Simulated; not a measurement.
# GdTiGe: a single-point run

Aim: a sound single-point run of GdTiGe. The structure is shown as the input types it.

Program: an electronic-structure code. Level of theory: DFT PBEsol, scalar-relativistic, plane waves, PAW; settings changed (as first typed). These are calculated values, not measurements.

3 further runs of the same task are left out: 1 that didn't finish, 2 set aside as unsound or not needed. Runs told in other sessions of the task aren't counted.

## 1. Starting point

It takes space group I4/mmm (No. 139, tetragonal). The conventional cell has a = 4.004 Å, b = 4.004 Å, c = 15.479 Å, α = 90.00°, β = 90.00°, γ = 90.00°. Gd (site symmetry 4mm) is surrounded by 5 Ge at 2.96 to 3.17 Å and 4 Ti at 3.38 Å. Around Ti (site symmetry mmm) lie 4 Ge at 2.73 Å and 4 Ti at 2.83 Å. Ge (site symmetry 4mm) has 4 Ti at 2.73 Å and 4 Gd at 2.96 Å in its first shell of neighbours.

Structure file:

```cif
data_structure
_symmetry_space_group_name_H-M 'I4/mmm'
_symmetry_Int_Tables_number 139
_cell_length_a 4.0037
_cell_length_b 4.0037
_cell_length_c 15.4792
_cell_angle_alpha 90.000
_cell_angle_beta 90.000
_cell_angle_gamma 90.000
_cell_volume 248.12
loop_
_atom_site_label
_atom_site_type_symbol
_atom_site_symmetry_multiplicity
_atom_site_Wyckoff_symbol
_atom_site_fract_x
_atom_site_fract_y
_atom_site_fract_z
_atom_site_occupancy
Gd1 Gd 4 e 0.00000 0.00000 0.32436 1
Ti1 Ti 4 c 0.00000 0.50000 0.00000 1
Ge1 Ge 4 e 0.00000 0.00000 0.11978 1
```

## 2. Running it

File input.yaml:

```yaml
crystal:
  lattice:
    - [4.0036627408, -4.0036627408, 0.0]
    - [-4.0036627408, -4.0036627408, 0.0]
    - [-2.0018313704, 2.0018313704, -7.7396175618]
  atoms:
    - { symbol: Gd, position: [0.1756443903, 0.5, 0.3512887807], spin: 7.93 }
    - { symbol: Gd, position: [0.6756443903, 1.0, 0.3512887807], spin: 7.93 }
    - { symbol: Gd, position: [0.3243556097, 0.0, 0.6487112193], spin: 7.93 }
    - { symbol: Gd, position: [0.8243556097, 0.5, 0.6487112193], spin: 7.93 }
    - { symbol: Ti, position: [0.25, 0.25, 0.0], spin: 0.73 }
    - { symbol: Ti, position: [0.75, 0.75, 0.0], spin: 0.73 }
    - { symbol: Ti, position: [0.75, 0.25, 0.0], spin: 0.73 }
    - { symbol: Ti, position: [0.25, 0.75, 0.0], spin: 0.73 }
    - { symbol: Ge, position: [0.8802216994, 0.0, 0.7604433988] }
    - { symbol: Ge, position: [0.3802216994, 0.5, 0.7604433988] }
    - { symbol: Ge, position: [0.1197783006, 0.0, 0.2395566012] }
    - { symbol: Ge, position: [0.6197783006, 0.5, 0.2395566012] }
basis:
  ecutwfc: "80 eV"
kpoints:
  mp_grid: { grid: [4, 4, 4] }
hamiltonian:
  xc: pbesol
scf:
  occupations: { method: gaussian, width: 0.05 }
  lower_state_search: "off"
  max_iter: 75
output:
  forces: true
  eigenvalues: true
  stress: true
magnetization:
  spin_polarized: true
```

Launch:

```console
dft run input.yaml --threads 8 --pin off --max-ram 14336MiB --backend cpu --events-out ev --progress --plain --runs-dir out
```

**Question.** How will this run end, and is anything wrong with its input?

The run converged and reported no error, with warnings (cutoff below recommended, seeded moment not kept). It gives a pressure of -368 GPa and a largest force of 9.0 eV/Å, which is large.

In the input, basis.ecutwfc is 80 eV. The basis cutoff is far too low: the plane waves can't represent the orbitals near the cores. The potentials' recommended cutoff is 420 eV.

To check: set basis.ecutwfc to 420.

Cost: of two timed runs behind this (inputs of 12 atoms), the shorter needed 9 s of wall time and the longer 44 s, on 8 threads of Arm Neoverse N1. Among them: PBEsol single point, 44 s. The hosts were shared with other jobs. The program was a development build.
